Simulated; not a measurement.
A run of the program is set up as follows.

The input input.yaml:

```yaml
crystal:
  lattice:
    - [2.34185, -1.7113, 0.0]
    - [2.34185, 1.7113, 0.0]
    - [-0.8500274268, 0.0, 5.0578693947]
  atoms:
    - { symbol: Cu, position: [0.5, 0.0, 0.5] }
    - { symbol: Cu, position: [0.0, 0.5, 0.0] }
    - { symbol: O, position: [0.4184, 0.5816, 0.75] }
    - { symbol: O, position: [0.5816, 0.4184, 0.25] }
hamiltonian:
  xc: pbesol
  pseudopotentials: { kind: paw }
kpoints:
  mp_grid: { grid: [10, 10, 5] }
scf:
  occupations: { method: fermi_dirac, width: 0.05 }
output:
  forces: true
  stress: true
  eigenvalues: true
```

Potentials or basis: built-in PAW.

Command:

```sh
$ dft run input.yaml --threads 2 --pin off --max-ram 5632MiB --backend cpu --events-out ev --progress --plain --runs-dir out
```

Question: Estimate the largest force.

Answer: 0.362 eV/Å.

Question: What does it give for the pressure?

Answer: -2.7 GPa.

Question: Predict the band gap on the k mesh.

Answer: None (metal or under the smearing width).

Forces in eV/Å, atoms in the order of the input:
```
Cu   0.000  0.000  0.000
Cu   0.000  0.000  0.000
O    0.000 -0.362  0.000
O    0.000  0.362  0.000
```

Caveat: the pressure holds a Pulay correction of +0.8 GPa for the finite cutoff; the run has no spin polarisation; semilocal functionals often make such compounds metallic where correlation or magnetic order opens a gap, which also shifts bond lengths; the PAW data sets come from PBE, with cores solved anew for the run's functional, which leaves a small shift of forces and pressure. With open d or f shells a metallic result of PBEsol can be an artefact of self-interaction; +U or a hybrid may open a gap.
